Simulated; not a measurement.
All cells below were computed with PBE (plane-wave PAW, no spin polarisation, atoms fixed as given).

Problem. Rank them by the largest positive Bader charge, smallest first.
A.
LaSi (420 eV, 4×8×6 mesh on the cell that ran, as a rule the primitive one, fermi-dirac 0.1 eV)
```
La Si
1.0
     8.43015    0.00000    0.00000
     0.00000    4.01388    0.00000
     0.00000    0.00000    6.05603
La Si
4 4
Direct
  0.18010 0.25000 0.11360
  0.31990 0.75000 0.61360
  0.68010 0.25000 0.38640
  0.81990 0.75000 0.88640
  0.03030 0.25000 0.60870
  0.46970 0.75000 0.10870
  0.53030 0.25000 0.89130
  0.96970 0.75000 0.39130
```
B.
Ca3BN3 (420 eV, 7×7×3 mesh on the cell that ran, as a rule the primitive one, fermi-dirac 0.1 eV)
```
N Ca B
1.0
     3.58229    0.00000    0.00000
     0.00000    3.58229    0.00000
     0.00000    0.00000    8.28971
N Ca B
3 3 1
Direct
  0.00000 0.00000 0.33540
  0.00000 0.00000 0.66460
  0.50000 0.50000 0.00000
  0.50000 0.50000 0.27780
  0.50000 0.50000 0.72220
  0.00000 0.00000 0.00000
  0.00000 0.00000 0.50000
```
C.
LaB2Rh3 (420 eV, 7×7×11 mesh on the cell that ran, as a rule the primitive one, fermi-dirac 0.1 eV)
Space group P6/mmm (No. 191). a = 5.526 Å, b = 5.526 Å, c = 3.165 Å, α = 90.00°, β = 90.00°, γ = 120.00°
```csv
atom,site,symmetry,x,y,z
Rh,3g,mmm,0.5000,0.0000,0.5000
La,1a,6/mmm,0.0000,0.0000,0.0000
B,2c,-6m2,0.3333,0.6667,0.0000
```

Solution. A (+1.10 e), C (+1.43 e), B (+1.96 e).

Origins: Ca3BN3, a database entry at a rescaled volume; LaSi, a database entry at a rescaled volume; LaB2Rh3, a database entry at a rescaled volume. Caveats for one or more cells: many states at the Fermi level without spin polarisation, so a magnetic state may lie lower.

Time and hardware: 3 timed runs behind this (inputs of 6 to 8 atoms) needed 33 to 74 s of wall time each, on one thread of Intel Xeon 6975P-C (Granite Rapids), where recorded. Some hosts were shared with other jobs. The program was a development build.
